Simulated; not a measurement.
H7Se2NO6: ¹⁷O NMR of the central transition

Cell: a Materials Project structure (computed, not necessarily an observed phase), atoms as given.

Space group P2_12_12_1 (No. 19); a = 5.9161, b = 6.5051, c = 17.9508 Å.

| site | Wyckoff | site symmetry | x | y | z |
| --- | --- | --- | --- | --- | --- |
| H1 | 4a | 1 | 0.1043 | 0.5854 | 0.1808 |
| H5 | 4a | 1 | 0.8811 | 0.5280 | 0.1241 |
| H9 | 4a | 1 | 0.8886 | 0.4383 | 0.2135 |
| H13 | 4a | 1 | 0.0681 | 0.3439 | 0.1488 |
| H17 | 4a | 1 | 0.3491 | 0.5371 | 0.8641 |
| H21 | 4a | 1 | 0.2355 | 0.6934 | 0.9982 |
| H25 | 4a | 1 | 0.0154 | 0.2655 | 0.7805 |
| Se29 | 4a | 1 | 0.5104 | 0.4279 | 0.0093 |
| Se33 | 4a | 1 | 0.9552 | 0.5572 | 0.8553 |
| N | 4a | 1 | 0.9853 | 0.4745 | 0.1671 |
| O41 | 4a | 1 | 0.7007 | 0.5994 | 0.0446 |
| O45 | 4a | 1 | 0.8242 | 0.6921 | 0.7872 |
| O49 | 4a | 1 | 0.5376 | 0.4469 | 0.9145 |
| O53 | 4a | 1 | 0.2393 | 0.5903 | 0.8235 |
| O57 | 4a | 1 | 0.2439 | 0.5528 | 0.0250 |
| O61 | 4a | 1 | 0.9214 | 0.2952 | 0.8271 |

One atom of each set is listed.

Method: Kohn–Sham DFT, r2SCAN, plane waves and PAW, scalar-relativistic, 500 eV cutoff, Γ-centred 4×4×2 k-points, Fermi–Dirac smearing 0.02 eV.

¹⁷O has I = 5/2 and Q = -25.58 mb (Pyykkö 2018); at 18.8 T its Larmor frequency is ν₀ = 108.6 MHz. Only the quadrupole interaction is simulated: positions count from each site's isotropic chemical shift, and J coupling is left out, as are shift anisotropy and dipolar coupling, which fast spinning averages.

**Question.** Give C_Q, η, the quadrupolar product P_Q = |C_Q|(1 + η²/3)^½, the second-order isotropic shift and the breadth of the pattern (fast magic-angle spinning) for each O site.

**Answer.** 

```csv
site,first shell,C_Q (MHz),η,P_Q (MHz),δ_QIS (ppm),breadth (kHz)
O41,1 Se at 1.71 Å; also 2 H at 1.57–1.84 Å,-8.88,0.10,8.89,-40.3,9.65
O45,1 Se at 1.69 Å; also 3 H at 1.61–2.03 Å,-9.43,0.08,9.44,-45.4,10.8
O49,1 Se at 1.71 Å; also 1 H at 1.55 Å,-9.09,0.25,9.18,-42.9,10.6
O53,"1 H at 1.04 Å, 1 Se at 1.79 Å, angle 109°",-8.44,0.98,9.70,-47.9,11.4
O57,"1 H at 1.03 Å, 1 Se at 1.80 Å, angle 112°",-8.20,0.88,9.20,-43.1,10.5
O61,"1 H at 1.02 Å, 1 Se at 1.79 Å, angle 111°",-8.39,0.89,9.44,-45.4,11.0
```

δ_QIS = −(ν_Q²/30ν₀²)[I(I+1) − 3/4](1 + η²/3) × 10⁶ ppm with ν_Q = 3|C_Q|/[2I(2I−1)]; it falls as 1/B₀² in ppm, and the breadth as 1/B₀ in kHz.

At O41, O45 and O49 V_zz points along its bond to Se (within 2°) in each case.

At this cell the principal stresses reach 5 GPa in size with r2SCAN, which can matter for small gradients. The largest force is 1.0 eV/Å, so the atoms aren't at the calculated equilibrium and relaxing them would move these values.

The run took 32 min of wall time (32 min of CPU time) and 2.6 GiB at its peak, on 1 thread of Arm Neoverse N1 (aarch64; 56 cores open to the job, memory cap 3.0 GiB, no GPU), a shared host with a load of 0.9 a core.
